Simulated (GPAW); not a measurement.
# AlP (F-43m) in GPAW: settings compared, part 2 of 2

GPAW 26.7.0.

### 5 Electron localisation function, PBEsol

The input, run.py:

```python
from ase.dft.bandgap import bandgap
from ase.io import write
from ase.spacegroup import crystal
from ase.units import Bohr, GPa
from gpaw import GPAW, PW, setup_paths
from gpaw.elf import elf_from_dft_calculation

setup_paths.insert(0, '.')

# P 4c
# Al 4a
atoms = crystal(['P', 'Al'],
                basis=[[0.25, 0.25, 0.25],
                       [0.0, 0.0, 0.0]],
                spacegroup=216, setting=1,  # F-43m
                cellpar=[5.451, 5.451, 5.451, 90.0, 90.0, 90.0],
                primitive_cell=True)

calc = GPAW(mode=PW(510),
            xc='PBEsol',
            kpts={'size': (4, 4, 4), 'gamma': True},
            occupations={'name': 'fermi-dirac', 'width': 0.01},
            nbands=11,
            convergence={'density': 1e-05, 'energy': 1e-05},
            mixer={'backend': 'msr1', 'nmaxold': 20},
            random=True,
            maxiter=150,
            txt='gpaw.txt')
atoms.calc = calc
energy = atoms.get_potential_energy()
forces = atoms.get_forces()
stress = atoms.get_stress()
calc.write('gs.gpw')
write('result.traj', atoms)
print(f'Energy: {energy:.6f} eV')
print('Forces (eV/A):')
print(forces.round(4))
print('Stress (GPa):', (stress / GPa).round(3))
print('Fermi level:', round(calc.get_fermi_level(), 4), 'eV')
print(f'Gap: {bandgap(calc)[0]:.4f} eV, direct: {bandgap(calc, direct=True)[0]:.4f} eV')

# fields on the real-space grid
write('density.cube', atoms, data=calc.get_pseudo_density() * Bohr**3)
write('potential.cube', atoms, data=calc.get_electrostatic_potential())
write('elf.cube', atoms, data=elf_from_dft_calculation(calc).data)
```

Potentials or basis: PAW data sets generated in the run's folder for this functional, pw.

On the command line:

```sh
$ gpaw-setup -f PBEsol Al P
$ OMP_NUM_THREADS=1 python run.py
```

gpaw.txt:

```text
__  _  _
 | _ |_)|_||  |
 |__||  | ||/\| - 26.7.0

Input parameters:
  mode=PW(ecut=510.0),
  convergence={'density': 1e-05, 'energy': 1e-05},
  kpts=MonkhorstPack(size=(4, 4, 4), gamma=True),
  maxiter=150,
  mixer=MSR1(name='msr1', nmaxold=20, beta=0.05, reg=0.005, gb_scale=1.0, max_A=0.75, trust_scale=1.0, soft_lim=4.0, hard_lim=6.0, weight=20.0, sigma=0.015, g_ss=None),
  nbands=11,
  occupations=Occupations(name='fermi-dirac', width=0.01),
  random=True,
  xc=XC(name='PBEsol')
Initializing wave functions with random numbers

           P

       Al

Atoms  # Å, Bohr magnetons
|   | symbol |        x |        y |        z |    initial magnetic moments |
|---|--------|----------|----------|----------|-----------------------------|
| 0 |      P | 1.362750 | 1.362750 | 1.362750 | ( 0.0000,  0.0000,  0.0000) |
| 1 |     Al | 0.000000 | 0.000000 | 0.000000 | ( 0.0000,  0.0000,  0.0000) |

Unit cell  # Å
| periodic |        x |        y |        z |  lengths |    angles |
|----------|----------|----------|----------|----------|-----------|
|      yes | 0.000000 | 2.725500 | 2.725500 | 3.854439 | 60.000000 |
|      yes | 2.725500 | 0.000000 | 2.725500 | 3.854439 | 60.000000 |
|      yes | 2.725500 | 2.725500 | 0.000000 | 3.854439 | 60.000000 |

Number of symmetries: 24
Symmetry operations  # r_c * U_cc + t_c -> r_c
|    | kind |            matrix            |
|----|------|------------------------------|
|  0 |  E   |  1, 0, 0,  0, 1, 0,  0, 0, 1 |
|  1 |  σ   |  1, 0, 0,  0, 0, 1,  0, 1, 0 |
|  2 |  σ   |  1, 0,-1,  0, 1,-1,  0, 0,-1 |
|  3 |  C3  |  1, 0,-1,  0, 0,-1,  0, 1,-1 |
|  4 |  C3  |  1,-1, 0,  0,-1, 1,  0,-1, 0 |
|  5 |  σ   |  1,-1, 0,  0,-1, 0,  0,-1, 1 |
|  6 |  σ   |  0, 1, 0,  1, 0, 0,  0, 0, 1 |
|  7 |  C3  |  0, 1, 0,  0, 0, 1,  1, 0, 0 |
|  8 |  C2  |  0, 1,-1,  1, 0,-1,  0, 0,-1 |
|  9 |  S4  |  0, 1,-1,  0, 0,-1,  1, 0,-1 |
| 10 |  C3  |  0, 0, 1,  1, 0, 0,  0, 1, 0 |
| 11 |  σ   |  0, 0, 1,  0, 1, 0,  1, 0, 0 |
| 12 |  S4  |  0, 0,-1,  1, 0,-1,  0, 1,-1 |
| 13 |  C3  |  0, 0,-1,  0, 1,-1,  1, 0,-1 |
| 14 |  S4  |  0,-1, 1,  1,-1, 0,  0,-1, 0 |
| 15 |  C2  |  0,-1, 1,  0,-1, 0,  1,-1, 0 |
| 16 |  C3  |  0,-1, 0,  1,-1, 0,  0,-1, 1 |
| 17 |  S4  |  0,-1, 0,  0,-1, 1,  1,-1, 0 |
| 18 |  S4  | -1, 1, 0, -1, 0, 1, -1, 0, 0 |
| 19 |  C3  | -1, 1, 0, -1, 0, 0, -1, 0, 1 |
| 20 |  C3  | -1, 0, 1, -1, 1, 0, -1, 0, 0 |
| 21 |  S4  | -1, 0, 1, -1, 0, 0, -1, 1, 0 |
| 22 |  σ   | -1, 0, 0, -1, 1, 0, -1, 0, 1 |
| 23 |  C2  | -1, 0, 0, -1, 0, 1, -1, 1, 0 |

BZ-sampling:
  Number of BZ points: 64
  Number of IBZ points: 8

  Monkhorst-Pack size: [4, 4, 4]
  Monkhorst-Pack shift: [0.125, 0.125, 0.125]

K-points  # in reciprocal-cell coordinates
|   |                                coordinates |     weight |
|---|--------------------------------------------|------------|
| 0 | (  0.00000000,   0.00000000,   0.00000000) | 0.01562500 |
| 1 | (  0.25000000,   0.25000000,   0.00000000) | 0.09375000 |
| 2 | (  0.25000000,   0.25000000,   0.25000000) | 0.12500000 |
| 3 | (  0.50000000,   0.25000000,  -0.25000000) | 0.09375000 |
| 4 | (  0.50000000,   0.25000000,   0.25000000) | 0.18750000 |
| 5 | (  0.50000000,   0.50000000,   0.00000000) | 0.04687500 |
| 6 | (  0.50000000,   0.50000000,   0.25000000) | 0.37500000 |
| 7 | (  0.50000000,   0.50000000,   0.50000000) | 0.06250000 |

Plane wave coefficients: 1067
Cutoff: 510.0 eV

Spin-components: 1 (collinear spins)
Bands:           11
Projectors:      10
Spin-degeneracy: 2
Datatype:        complex128

Parallelization:
  kpt:    1
  domain: 1
  band:   1

Density:
  Valence electrons: 8.0
  Components: 1
  Grid points: [21 21 21]
  Charge: 0.0  # |e|

Potential:
  Grid points: [21 21 21]

species:
  P:
    name:    Phosphorus
    Z:       15.0
    valence: 5
    core:    10
    charge:  0.0  # [|e|]
    compensation charges:
      type: gauss
      rc: 0.30  # [Å]
      lmax: 2
    cutoffs:
      filter: 1.69  # [Å]
      core: 1.81  # [Å]
    projectors
    | kind |    occ | energy [eV] | rcut [Å] |
    |------|--------|-------------|----------|
    |   3s |  2.000 |     -13.916 |    0.953 |
    |   3p |  3.000 |      -5.479 |    0.953 |
    |    s |        |      13.296 |    0.953 |
    |    p |        |      21.732 |    0.953 |
    |    d |        |       0.000 |    0.953 |

    Using partial waves for P as LCAO basis

  Al:
    name:    Aluminium
    Z:       13.0
    valence: 3
    core:    10
    charge:  0.0  # [|e|]
    compensation charges:
      type: gauss
      rc: 0.34  # [Å]
      lmax: 2
    cutoffs:
      filter: 1.91  # [Å]
      core: 2.36  # [Å]
    projectors
    | kind |    occ | energy [eV] | rcut [Å] |
    |------|--------|-------------|----------|
    |   3s |  2.000 |      -7.715 |    1.085 |
    |   3p |  1.000 |      -2.689 |    1.085 |
    |    s |        |      19.497 |    1.085 |
    |    p |        |      24.522 |    1.085 |
    |    d |        |       0.000 |    1.085 |

    Using partial waves for Al as LCAO basis

Reference energy: -15877.019470  # eV

eigensolver:
  PPCG
  Converge bands: occupied
  niter=2

density mixing:
  MSR1-Mixer
  Pratt-step length: 0.05
  Maximum mixing coefficient: 0.75
  Old densities: 20
  SVD Regularization: 0.005
  Good broyden scale: 1.0
  Trust region scale: 1.0
  Backstep threshold: 4.0
  History deletion threshold: 6.0
  Fourier metric: weight=20.0, sigma=0.015

occupation numbers:
  Fermi-Dirac:
    width: 0.0100  # eV

poisson solver:
  ecut: 4080.0  # eV

xc functional:
  name: PBEsol with 2 nearest neighbor stencil

convergence criteria:
[... 6 lines left out ...]
|iter     | |      energy | eigst |  dens |
|---------|-|-------------|-------|-------|
|iter:   1| |   21.831068 | +3.40 |       |
|iter:   2| |  -10.986403 | +1.34 | -0.66 |
|iter:   3| |  -11.235290 | -0.64 | -0.74 |
|iter:   4| |  -10.983944 | -2.21 | -0.76 |
|iter:   5| |  -10.964169 | -1.47 | -0.91 |
|iter:   6| |  -11.372142 | -1.86 | -1.14 |
|iter:   7| |  -11.220936 | -2.94 | -0.83 |
|iter:   8| |  -11.074429 | -2.80 | -0.89 |
|iter:   9| |  -11.029232 | -3.61 | -0.98 |
|iter:  10| |  -10.974240 | -3.37 | -1.03 |
|iter:  11| |  -10.955739 | -4.01 | -1.10 |
|iter:  12| |  -10.859129 | -1.99 | -1.14 |
|iter:  13| |  -10.871542 | -2.91 | -1.89 |
|iter:  14| |  -10.866309 | -4.20 | -1.59 |
|iter:  15| |  -10.860482 | -3.70 | -1.71 |
|iter:  16| |  -10.859042 | -4.16 | -2.04 |
|iter:  17| |  -10.858810 | -4.80 | -2.45 |
|iter:  18| |  -10.858798 | -5.99 | -3.08 |
|iter:  19| |  -10.858797c| -7.18 | -3.65 |
|iter:  20| |  -10.858797c| -7.59c| -4.33 |
|iter:  21| |  -10.858797c| -8.36c| -5.35c|

Converged in 21 steps
Energy contributions relative to reference atoms: (reference = -15877.019470)

Energy contributions:
  Kinetic:          15.467130
  Coulomb:         -13.471894
  Zero:             -0.020101
  External:          0.000000
  Xc:              -12.833932
  Entropy:          -0.000000
  Spinorbit:         0.000000
  ----------------------------
  Free energy:     -10.858797
  Extrapolated:    -10.858797

dipole moment: (-12.262914, -12.262914, -12.262914)  # |e|*Ang

Fermi level: 5.386
Eigenvalues  # (at kpt = [0.000, 0.000, 0.000])
| band index |      eig [eV] | occ [0-2] |
|------------|---------------|-----------|
|          0 |        -7.279 |     2.000 |
|          1 |         4.286 |     2.000 |
|          2 |         4.286 |     2.000 |
|          3 |         4.286 |     2.000 |
|          4 |         7.512 |     0.000 |
|          5 |         8.765 |     0.000 |
|          6 |         8.765 |     0.000 |
|          7 |         8.765 |     0.000 |
|          8 |        13.035 |     0.000 |
|          9 |        13.035 |     0.000 |
|         10 |        14.412 |     0.000 |

Gap: 1.398 eV
Transition (v -> c):
  (s=0, k=0, n=3, [0.00, 0.00, 0.00]) -> (s=0, k=5, n=4, [0.50, 0.50, 0.00])
Direct/indirect transitions are different
Direct gap: 3.226 eV
Transition at: (s=0, k=0, n=3, [0.00, 0.00, 0.00])

Forces  # eV/Ang
|        x |        y |        z |
|----------|----------|----------|
|  0.00000 | -0.00000 | -0.00000 |  # P    0
| -0.00000 |  0.00000 |  0.00000 |  # Al   1

Stress tensor  # eV/Ang^3
|         x |         y |         z |
|-----------|-----------|-----------|
| -0.009901 | -0.000000 |  0.000000 |
| -0.000000 | -0.009901 |  0.000000 |
|  0.000000 |  0.000000 | -0.009901 |

# Writing to gs.gpw (mode='')
```

Results:

* Free energy: -10.8588 eV
* Pressure: 1.6 GPa
* Band gap on the k mesh: 1.40 eV, indirect (least direct gap 3.23 eV)

Caveat: the k mesh is coarse (spacing up to 0.50 Å⁻¹), so the values aren't converged; the cutoff is short for stress and forces, so pressures can be off by a GPa or more.

### 6 Overview

```csv
task,level,potentials or basis,spin,cell,k mesh,cutoff (eV),smearing,optimizer,fmax,max steps,target pressure,convergence,mesh quality,gap on the mesh (eV),pressure (GPa)
relaxation of cell and atoms,PBEsol+D3(BJ),"PAW data sets generated in the run's folder for this functional, pw","collinear, ferromagnetic start",relaxed to 5 GPa,8 × 8 × 8,600,fermi-dirac 0.05 eV,BFGS,0.05 eV/Å,40,5 GPa,density=1e-05 forces=0.0001,not flagged,1.30,5.3
single point,PBEsol,"PAW data sets generated in the run's folder for this functional, pw",off,as given,8 × 8 × 8,600,gaussian 0.1 eV,-,-,-,-,-,not flagged,1.43,1.1
single point,LDA,"the program's PAW data sets (release 1.2.1) made for this functional, pw",off,as given,8 × 8 × 8,600,gaussian 0.02 eV,-,-,-,-,-,not flagged,1.44,-0.7
electron localisation function,PBEsol,"PAW data sets generated in the run's folder for this functional, pw",off,as given,4 × 4 × 4,510,fermi-dirac 0.01 eV,-,-,-,-,-,coarse,1.40,1.6
```

Caveats: some runs use coarse meshes; each step starts from the last one's moments, so a moment once lost doesn't come back (some runs); the real-space grid changes only in steps as the cell moves (some runs); the cutoff is short for stress and forces, so pressures can be off by a GPa or more (some runs).

Absolute energies hang on the potentials; compare differences alone.

### 7 Against experiment

Step 3. A measured gap of AlP is 2.505 eV (indirect; 4.2 K; a printed reference work, data compilation); the calculated 1.43 eV misses it by -1.08 eV. The value is that of PBEsol on a finite k mesh, which can miss the band edges, without temperature or zero-point motion. Semilocal functionals fall short of measured gaps as a rule.

Step 4. Measured gap of AlP: 2.505 eV (indirect; 4.2 K; a printed reference work, data compilation). This calculation gives 1.44 eV (-1.07 eV). The value is that of LDA on a finite k mesh, which can miss the band edges, without temperature or zero-point motion. Semilocal functionals fall short of measured gaps as a rule.
